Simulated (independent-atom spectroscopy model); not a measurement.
Data sheet for Y₂SeO₂ from an independent-atom model

Density 5.549 g/cm³ (from a DFT-relaxed cell); formula mass 289 g/mol; mass fractions Y 61.6 %, Se 27.3 %, O 11.1 %.

**Photoelectron survey.** Simulated without chemical shifts from Dirac-Slater cross sections, dipole angular factors and TPP-2M paths; analyser transmission is flat. The TPP-2M gap parameter is set to 0, which shortens the paths if the solid is an insulator. At this photon energy non-dipole terms are ignored and TPP-2M is extrapolated. Listed are full shells bound by more than 14 eV, with kinetic energy above 150 eV and area above 1 % of the strongest (a doublet is listed only if both partners pass the cuts on binding and kinetic energy, and then whole if its stronger partner passes 1 %); Auger lines and the 2s levels of N, O and F are left out, and shallow levels are bands in real solids.

Conditions: photon energy 9251.7 eV, 60° between source and analyser.

```csv
binding energy (eV),assignment,relative intensity
23.1,Y 4p3/2,2.1
24.4,Y 4p1/2,1.2
43.8,Y 4s,3.4
155.8,Y 3d5/2,1.7
157.7,Y 3d3/2,1.2
160.7,Se 3p3/2,3.9
166.5,Se 3p1/2,2.2
229.6,Se 3s,6.7
298.8,Y 3p3/2,16.1
310.6,Y 3p1/2,9.1
392.0,Y 3s,21.2
532.0,O 1s,5.2
1433.9,Se 2p3/2,24.6
1474.3,Se 2p1/2,13.6
1652.0,Se 2s,36.9
2080.0,Y 2p3/2,90.3
2156.0,Y 2p1/2,50.6
2373.0,Y 2s,100.0
```

**Electron-excited X-ray lines.** Calculated thin-foil intensities (RBEB ionisation, xraylib yields and rates) for an ideal detector. Only a fixed set of main lines is modelled (Kα, Kβ; from Sc Lℓ, Lη, Lα, Lβ1-4,6,15, Lγ1-3; from Gd Mα and Mβ, which are rough), and Siegbahn partners within 80 eV are merged at their weighted mean. Lines under 0.5 % are left out.

Conditions: 300 keV beam, spectrum up to 40 keV.

```tsv
energy (keV)	assignment	relative intensity
0.525	O Kα1,2	48.6
1.204	Se Lℓ	2.2
1.245	Se Lη	0.82
1.379	Se Lα1,2	48.5
1.419	Se Lβ1	20.8
1.490	Se Lβ3,4	2.9
1.686	Y Lℓ	3.9
1.762	Y Lη	1.5
1.922	Y Lα1,2	100.0
1.996	Y Lβ1	42.7
2.035	Y Lβ6	0.61
2.068	Y Lβ3,4	6.4
2.078	Y Lβ2,15	0.51
2.347	Y Lγ2,3	0.87
11.208	Se Kα1,2	39.5
12.494	Se Kβ1,3	5.9
14.933	Y Kα1,2	60.8
16.734	Y Kβ1,3	9.8
17.013	Y Kβ2	1.3
```
